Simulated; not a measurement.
Cell and atoms are relaxed with the symmetry kept. Start:

```cif
data_structure
_symmetry_space_group_name_H-M 'P-3m1'
_symmetry_Int_Tables_number 164
_cell_length_a 4.6490
_cell_length_b 4.6490
_cell_length_c 7.5970
_cell_angle_alpha 90.000
_cell_angle_beta 90.000
_cell_angle_gamma 120.000
_cell_volume 142.20
loop_
_atom_site_label
_atom_site_type_symbol
_atom_site_symmetry_multiplicity
_atom_site_Wyckoff_symbol
_atom_site_fract_x
_atom_site_fract_y
_atom_site_fract_z
_atom_site_occupancy
Ca1 Ca 1 a 0.00000 0.00000 0.00000 1
Cd1 Cd 2 d 0.33333 0.66667 0.62970 1
Sb1 Sb 2 d 0.33333 0.66667 0.23870 1
```

Level of theory: DFT r2SCAN, scalar-relativistic, plane waves, PAW.

Plane waves to 500 eV, a k mesh through Γ of 9×9×6 on the computed 5-atom cell and Gaussian smearing (0.02 eV); no spin polarisation.

Task: What does it relax to?

Result: The volume increases by 0.50 Å³/atom to 28.94 Å³/atom, and the energy falls by 1.5 meV/atom. Final structure:
```yaml
crystal:
  lattice:
    - [4.68007, 0.00000, 0.00000]
    - [-2.34003, 4.05306, 0.00000]
    - [0.00000, 0.00000, 7.62846]
  atoms:
    - { symbol: Ca, position: [0.00000, 0.00000, 0.00000] }
    - { symbol: Cd, position: [0.33333, 0.66667, 0.63009] }
    - { symbol: Cd, position: [0.66667, 0.33333, 0.36991] }
    - { symbol: Sb, position: [0.33333, 0.66667, 0.23817] }
    - { symbol: Sb, position: [0.66667, 0.33333, 0.76183] }
```

Course of the relaxation (steps run on the plane waves of an earlier cell, and the basis is chosen afresh near the end, so energy and pressure can step there; trial steps that raised the energy were taken back; energies are free energies):

```tsv
step	E − E_final (meV/atom)	largest force component (eV/Å)	P (GPa)	V (Å³/atom)
1	1.5	0.081	0.93	28.44
2	0.8	0.111	-0.46	29.16
3	0.1	0.014	-0.04	28.98
4	0.1	0.002	0.01	28.94
5	0.0	0.002	0.01	28.94
```

Run time: the r2SCAN cell relaxation behind this (5 atoms in its input) took 2.1 min (wall time) on one thread (processor not recorded). The program was a development build.
